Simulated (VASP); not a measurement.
# PrAg (Pm-3m) in VASP: a series of runs

Runs on PrAg. Level: PBEsol. Tasks: electric field gradients.

Everything below comes from runs of VASP 6.6.1. Logs are shortened: lines on timing, memory, paths and dates and some standing lists are left out, and cuts for length are marked.

## (1) The cell of the first run

The structure is cubic, space group Pm-3m (No. 221). Conventional cell: a = 3.813 Å, b = 3.813 Å, c = 3.813 Å, α = 90.00°, β = 90.00°, γ = 90.00°. Pr (site symmetry m-3m) has 8 Ag at 3.30 Å and 6 Pr at 3.81 Å within 4.3 Å. Within 4.3 Å of Ag (site symmetry m-3m) lie 8 Pr at 3.30 Å and 6 Ag at 3.81 Å.

## (2) Electric field gradients, PBEsol, collinear spin, ferromagnetic start (27.71 Å³/atom)

Contents of INCAR:

```
PREC     = Accurate       # precision mode
ENCUT    = 520            # plane-wave cutoff, eV
EDIFF    = 1E-8           # SCF threshold, eV
ISMEAR   = -1             # smearing method
SIGMA    = 0.05           # smearing width, eV
LREAL    = F              # projectors in reciprocal space
LASPH    = T              # aspherical terms in the spheres
NELM     = 150            # most SCF steps
ALGO     = Normal         # electronic algorithm
ISIF     = 2              # what is computed and relaxed
LWAVE    = F              # write WAVECAR
LCHARG   = F              # write CHGCAR
ISPIN    = 2              # spin polarisation
MAGMOM   = 2 0            # initial moments
LORBIT   = 11             # projections on sites
LMAXMIX  = 6              # l up to which the mixer works
GGA      = PS             # functional
LEFG     = T            
NBANDS   = 23             # bands
```

Contents of KPOINTS:

```
Automatic mesh
0
Gamma
  10 10 10
```

Contents of POSCAR:

```
PrAg
1.0
    3.8127279729      0.0000000000      0.0000000000
    0.0000000000      3.8127279729      0.0000000000
    0.0000000000      0.0000000000      3.8127279729
Pr Ag
1 1
Direct
    0.5000000000      0.5000000000      0.5000000000
    0.0000000000      0.0000000000      0.0000000000
```

Potentials or basis: VASP PAW PBE potentials, release 64 (Pr, Ag).

On the command line:

```sh
$ cat potpaw_PBE.64/Pr/POTCAR potpaw_PBE.64/Ag/POTCAR > POTCAR
$ mpirun -np 1 vasp_std > vasp.out
```

OUTCAR:

```text
PREC = Accurate
   ENCUT = 520
   EDIFF = 1E-8
   ISMEAR = -1
   LREAL = F
   LASPH = T
   NELM = 150
   ISIF = 2
   ISPIN = 2
   LORBIT = 11
   GGA = PS

 ion  position               nearest neighbor table
   1  0.500  0.500  0.500-   2 3.30   2 3.30   2 3.30   2 3.30   2 3.30   2 3.30   2 3.30   2 3.30

   2  0.000  0.000  0.000-   1 3.30   1 3.30   1 3.30   1 3.30   1 3.30   1 3.30   1 3.30   1 3.30

  LATTYP: Found a simple cubic cell.
 ALAT       =     3.8127279729

  Lattice vectors:

 A1 = (   3.8127279729,   0.0000000000,   0.0000000000)
 A2 = (   0.0000000000,   3.8127279729,   0.0000000000)
 A3 = (   0.0000000000,   0.0000000000,   3.8127279729)

Analysis of symmetry for initial positions (statically):
=====================================================================
 Subroutine PRICEL returns:
 Original cell was already a primitive cell.

 Routine SETGRP: Setting up the symmetry group for a
 simple cubic supercell.

 Subroutine GETGRP returns: Found 48 space group operations
 (whereof 48 operations were pure point group operations)
 out of a pool of 48 trial point group operations.

The static configuration has the point symmetry O_h .

Analysis of symmetry for dynamics (positions and initial velocities):
=====================================================================
 Subroutine PRICEL returns:
 Original cell was already a primitive cell.

 Routine SETGRP: Setting up the symmetry group for a
 simple cubic supercell.

 Subroutine GETGRP returns: Found 48 space group operations
 (whereof 48 operations were pure point group operations)
 out of a pool of 48 trial point group operations.

The dynamic configuration has the point symmetry O_h .

Analysis of structural, dynamic, and magnetic symmetry:
=====================================================================
 Subroutine PRICEL returns:
 Original cell was already a primitive cell.

 Routine SETGRP: Setting up the symmetry group for a
 simple cubic supercell.

 Subroutine GETGRP returns: Found 48 space group operations
[... 156 lines left out ...]

 spin component 1

 k-point     1 :       0.0000    0.0000    0.0000
  band No.  band energies     occupation
      1     -29.9844      1.00000
      2     -11.7883      1.00000
      3     -11.7883      1.00000
      4     -11.7883      1.00000
      5       0.7867      1.00000
      6       1.0982      1.00000
[... 613 lines left out ...]
     22      10.0118      0.00000
     23      11.4561      0.00000

 [... further k-points ...]

 spin component 2

 k-point     1 :       0.0000    0.0000    0.0000
  band No.  band energies     occupation
      1     -28.8961      1.00000
      2     -10.9342      1.00000
      3     -10.9342      1.00000
      4     -10.9342      1.00000
      5       1.0520      1.00000
      6       1.1516      1.00000
[... 613 lines left out ...]
     22      10.5553      0.00000
     23      11.9746      0.00000

 [... further k-points ...]
[... 5 lines left out ...]
  --------------------------------------------------------------------------------------
  -------------------------------------------------------------------------------------
  Total       -1.6753353     -1.6753353     -1.6753353      0.0000000      0.0000000      0.0000000
  in kB      -48.4289290    -48.4289290    -48.4289290      0.0000000      0.0000000      0.0000000
  external PRESSURE =     -48.4289290 kB  Pullay stress =       0.0000000 kB

 VOLUME and BASIS-vectors are now :
 -----------------------------------------------------------------------------
  energy-cutoff  :      520.00
  volume of cell :       55.43
      direct lattice vectors                 reciprocal lattice vectors
     3.812727973  0.000000000  0.000000000     0.262279399  0.000000000  0.000000000
     0.000000000  3.812727973  0.000000000     0.000000000  0.262279399  0.000000000
     0.000000000  0.000000000  3.812727973     0.000000000  0.000000000  0.262279399

 POSITION                                       TOTAL-FORCE (eV/Angst)
 -----------------------------------------------------------------------------------
      1.90636      1.90636      1.90636         0.000000      0.000000      0.000000
      0.00000      0.00000      0.00000         0.000000      0.000000      0.000000
 -----------------------------------------------------------------------------------
    total drift:                               -0.000000      0.000000      0.000000

  FREE ENERGIE OF THE ION-ELECTRON SYSTEM (eV)
  ---------------------------------------------------
  free  energy   TOTEN  =        -9.4938847968 eV

  energy  without entropy=       -9.3843515847  energy(sigma->0) =       -9.43911819

 Electric field gradients (V/A^2)
---------------------------------------------------------------------
 ion       V_xx      V_yy      V_zz      V_xy      V_xz      V_yz
---------------------------------------------------------------------
   1       0.000     0.000     0.000    -0.000    -0.000     0.000
   2      -0.000    -0.000    -0.000     0.000    -0.000    -0.000
---------------------------------------------------------------------

 Electric field gradients after diagonalization (V/A^2)
 (convention: |V_zz| > |V_xx| > |V_yy|)
----------------------------------------------------------------------
 ion       V_xx      V_yy      V_zz     asymmetry (V_yy - V_xx)/ V_zz
----------------------------------------------------------------------
   1       0.000     0.000     0.000      -0.108
   2      -0.000    -0.000    -0.000      -0.102
----------------------------------------------------------------------

           NMR quadrupolar parameters

 Cq : quadrupolar parameter    Cq=e*Q*V_zz/h
 eta: asymmetry parameters     (V_yy - V_xx)/ V_zz
 Q  : nuclear electric quadrupole moment in mb (millibarn)
----------------------------------------------------------------------
 ion       Cq(MHz)       eta       Q (mb)
----------------------------------------------------------------------
   1       0.000      -0.108       1.000
   2      -0.000      -0.102       1.000
----------------------------------------------------------------------

 total charge

# of ion       s       p       d       f       tot
--------------------------------------------------
    1        1.976   5.313   0.433   2.220   9.942
    2        0.552   0.242   9.059   0.000   9.853
--------------------------------------------------
tot          2.528   5.555   9.492   2.220  19.795

 magnetization (x)

# of ion       s       p       d       f       tot
--------------------------------------------------
    1       -0.008  -0.032   0.082   2.159   2.200
    2       -0.004   0.032  -0.005   0.000   0.023
--------------------------------------------------
tot         -0.012  -0.000   0.077   2.159   2.224
```

OSZICAR:

```text
N       E                     dE             d eps       ncg     rms          rms(c)
DAV:   1     0.165127319419E+03    0.16513E+03   -0.10146E+04  6358   0.199E+03
DAV:   2     0.701569849412E+01   -0.15811E+03   -0.14128E+03  7685   0.293E+02
[... 15 lines left out ...]
DAV:  18    -0.949387812392E+01   -0.49959E-04   -0.21798E-04  8280   0.113E-01    0.365E-02
DAV:  19    -0.949388450893E+01   -0.63850E-05   -0.22452E-05  7589   0.417E-02    0.150E-02
DAV:  20    -0.949388485969E+01   -0.35076E-06   -0.19781E-06  8664   0.986E-03    0.828E-03
DAV:  21    -0.949388487135E+01   -0.11667E-07   -0.56202E-07  8914   0.460E-03    0.377E-03
DAV:  22    -0.949388482130E+01    0.50059E-07   -0.78345E-08  7389   0.201E-03    0.394E-03
DAV:  23    -0.949388479823E+01    0.23068E-07   -0.15865E-08  3823   0.124E-03    0.210E-03
DAV:  24    -0.949388479683E+01    0.14011E-08   -0.20703E-08  4199   0.146E-03
   1 F= -.94938848E+01 E0= -.94391182E+01  d E =-.109533E+00  mag=     2.6206
```

stdout:

```text
POSCAR found type information on POSCAR PrAg
 POSCAR found :  2 types and       2 ions
 scaLAPACK will be used
 -----------------------------------------------------------------------------
|                                                                             |
|                                                                             |
|     You enforced a specific xc type in the INCAR file but a different       |
|     I HOPE YOU KNOW WHAT YOU ARE DOING!                                     |
|                                                                             |
 -----------------------------------------------------------------------------

 LDA part: xc-table for (Slater+PW92), standard interpolation
 POSCAR, INCAR and KPOINTS ok, starting setup
 FFT: planning ... GRIDC
 FFT: planning ... GRID_SOFT
 FFT: planning ... GRID
 WAVECAR not read
 entering main loop
ion   1

ion   2
```

It took 87 s on 1 thread of Intel Xeon 6975P-C (Granite Rapids), shared host; peak memory 0.26 GiB.

Results:

* Free energy: -9.4939 eV
* Pressure: -4.8 GPa
* Net moment: 2.62 μB per cell
* Site moments: Pr +2.20; Ag +0.02 μB
* Largest electric field gradient by atom: under 0.05 V/Å² on every atom
* Valence electrons inside the program's atomic spheres: Pr 9.94; Ag 9.85

Levels at points of the mesh, in eV from the Fermi level:
Spin up:
| k point | band 10 | band 11 | band 12 | band 13 | band 14 | band 15 | band 16 | band 17 |
| --- | --- | --- | --- | --- | --- | --- | --- | --- |
| (0.00, 0.00, 0.00) | -4.50 | -0.05 | 0.01 | 0.01 | 0.01 | 0.27 | 0.27 | 0.37 |
| (0.50, 0.00, 0.00) | -2.44 | -2.03 | 0.00 | 0.01 | 0.02 | 0.16 | 0.16 | 0.37 |
| (0.50, 0.50, 0.00) | -2.45 | -0.17 | -0.09 | -0.09 | 0.19 | 0.19 | 0.19 | 0.56 |
| (0.50, 0.50, 0.50) | -1.47 | -1.47 | -1.47 | -0.69 | 0.00 | 0.00 | 0.00 | 0.53 |
Spin down:
```csv
k point,band 9,band 10,band 11,band 12,band 13,band 14
"(0.00, 0.00, 0.00)",-4.48,-4.48,0.73,0.73,1.44,1.44
"(0.50, 0.00, 0.00)",-4.44,-2.07,-1.80,0.54,1.40,1.55
"(0.50, 0.50, 0.00)",-4.15,-2.27,0.88,0.88,1.26,1.65
"(0.50, 0.50, 0.50)",-4.13,-1.16,-1.16,-1.16,0.51,1.62
```

Caveat: the magnetic or orbital state may not be the lowest; the cell stands under tension; the PAW data sets were made with another functional, which shifts forces and pressure a little; spin-orbit coupling is left out, which moves the levels of the heavy elements; semilocal functionals describe open f shells poorly, which spoils levels, moments and volumes.

(Continued in part 2 of 2.)
